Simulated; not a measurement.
**Ni2Ge: strain energy, fitted**

Ni2Ge, P6_3/mmc, a = 4.028 Å, c = 5.101 Å. The structure is a Materials Project entry; whether it is the stable form wasn't checked. The program: PBE, PAW, 420 eV, Γ-centred 12×12×8 mesh on 6 atoms, Gaussian smearing 0.10 eV; no spin polarisation. Series: equal strain along all axes, cell held, atoms fixed by symmetry; x is the strain in per cent. y is the free energy over the unstrained cell, V0 = 11.943 Å³/atom.

| x (%) | y (meV/atom) |
| --- | --- |
| -3.0 | 60.07 |
| -2.0 | 25.65 |
| -1.0 | ? |
| 0.0 | 0.00 |
| 1.0 | 5.73 |
| 2.0 | 22.02 |
| 3.0 | 47.69 |

Fit y = c2 x² + c3 x³ to the other rows, turn c2 into a modulus, and predict the missing energy.

Least squares on the rows shown. y = 5.9819 x² − 0.22908 x³. In eV per unit strain² c2 is 59.82; the stiffness is B for this strain (E = 9/2 B V0 ε², shape held): 2 × 59.82 × 160.2 / (9 × 11.943) = 178 GPa. At x = -1.0 the fit asked for gives 6.21 meV/atom. The run gave 6.16 meV/atom, so the fit is 0.05 meV/atom too high, within the rms miss on the fitted rows (0.07 meV/atom).

Timing: 7 of the runs behind this (PBE single point; inputs of 6 atoms) took 20 to 25 s of wall time each (median 23 s), on one thread of Intel Xeon Platinum 8259CL (Skylake/Cascade Lake). The hosts were shared, and the program was a development build.
